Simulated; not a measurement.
# ZrHg₃ under strain

The calculation used DFT PBEsol, scalar-relativistic, plane waves, PAW. Settings: 420 eV cutoff, 12×12×12 k-mesh, Gaussian smearing of 0.10 eV, no spin polarisation.

Starting point, cell and atoms relaxed:

```yaml
crystal:
  lattice:
    - [4.36162, 0.00000, 0.00000]
    - [0.00000, 4.36162, 0.00000]
    - [0.00000, 0.00000, 4.36162]
  atoms:
    - { symbol: Zr, position: [0.00000, 0.00000, 0.00000] }
    - { symbol: Hg, position: [0.00000, 0.50000, 0.50000] }
    - { symbol: Hg, position: [0.50000, 0.00000, 0.50000] }
    - { symbol: Hg, position: [0.50000, 0.50000, 0.00000] }
```

Deformation: biaxial strain in the a-b plane, with the length and tilt of c and the atoms relaxed, all within the symmetry that the strain leaves. Energies are extrapolated to zero smearing.

Spin–orbit coupling is left out, which can shift energies with elements as heavy as these.

| strain (%) | ΔE (meV/atom) | a (Å) | b (Å) | c (Å) |
| --- | --- | --- | --- | --- |
| -3.0 | 10.1 | 4.231 | 4.231 | 4.551 |
| -2.0 | 3.4 | 4.274 | 4.274 | 4.493 |
| -1.0 | 0.3 | 4.318 | 4.318 | 4.433 |
| +0.0 | 0.0 | 4.362 | 4.362 | 4.362 |
| +1.0 | 0.0 | 4.405 | 4.405 | 4.285 |
| +2.0 | 1.5 | 4.449 | 4.449 | 4.224 |
| +3.0 | 4.9 | 4.492 | 4.492 | 4.165 |

(1) Does one stiffness describe the whole range?

(2) How does the free axis c answer a small strain?

Results:

(1) No: the innermost pair of points gives (1/V) d²E/dε² = 27 GPa and a cubic fit over all points 136 GPa, so terms beyond the third order count over this range. The innermost energies differ by about a meV/atom, within the error of mesh and smearing, so the first value is uncertain.

(2) Between the innermost points its strain is -1.69 times the applied one.

Cost: 7 runs of about 18 core-minutes in all, on Arm Neoverse V1 (shared hosts).